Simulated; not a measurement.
# RbCaH3: symmetry broken, then relaxed

Level of theory: DFT PBE, scalar-relativistic, plane waves, PAW. Settings: plane waves to 420 eV, k-mesh 6×6×6 (Γ-centred), Gaussian smearing 0.05 eV. No spin polarisation. Energies are free energies at this smearing, counted from the undisturbed cell; pressure is positive in compression.

The undisturbed cell (relaxed at this level; it needn't be the usual structure):

```yaml
crystal:
  lattice:
    - [4.54028, 0.00000, 0.00000]
    - [0.00000, 4.54028, 0.00000]
    - [0.00000, 0.00000, 4.54028]
  atoms:
    - { symbol: Rb, position: [0.00000, 0.00000, 0.00000] }
    - { symbol: Ca, position: [0.50000, 0.50000, 0.50000] }
    - { symbol: H, position: [0.00000, 0.50000, 0.50000] }
    - { symbol: H, position: [0.50000, 0.00000, 0.50000] }
    - { symbol: H, position: [0.50000, 0.50000, 0.00000] }
```

The atoms are displaced (Å, in the unstrained cell):

```
atom ux uy uz
 Rb1  -0.006   0.031  -0.084
 Ca2   0.025  -0.124   0.337
  H3  -0.006   0.031  -0.084
  H4  -0.006   0.031  -0.084
  H5  -0.006   0.031  -0.084
```

Cell and atoms are then relaxed.

Task: Does the relaxation return to the undisturbed structure?

Result: Yes (up to a choice of domain or origin): same space group and volume, and an energy 0.0 meV/atom from it. The disturbance itself cost 117.2 meV/atom. The final space group reads Pm-3m (tolerance 0.05 Å) and the volume changes by -0.05 %.

Final structure:

```
Rb Ca H
1.0
     4.54000    0.00000   -0.00003
     0.00000    4.53981    0.00014
    -0.00003    0.00014    4.53860
Rb Ca H
1 1 3
Direct
  0.99999 0.00004 0.99999
  0.50000 0.50002 0.49998
  0.00000 0.50005 0.50000
  0.49999 0.00001 0.50005
  0.50002 0.49988 0.99998
```

The relaxation, step by step (energy from the first step; small jumps at an unchanged geometry come where the plane waves are selected anew for the new cell):

| step | ΔE (meV/atom) | largest force component (eV/Å) | pressure (GPa) |
| --- | --- | --- | --- |
| 1 | 0.0 | 2.862 | 1.60 |
| 2 | -100.0 | 0.831 | 0.04 |
| 3 | -114.7 | 0.220 | 0.15 |
| 4 | -117.2 | 0.005 | 0.04 |
| 5 | -117.2 | 0.000 | 0.00 |
| 6 | -117.2 | 0.000 | 0.00 |

Cost: 3 runs of about 3.7 core-minutes in all, on Intel Xeon Processor @ 2.50GHz (Skylake/Cascade Lake) (shared hosts).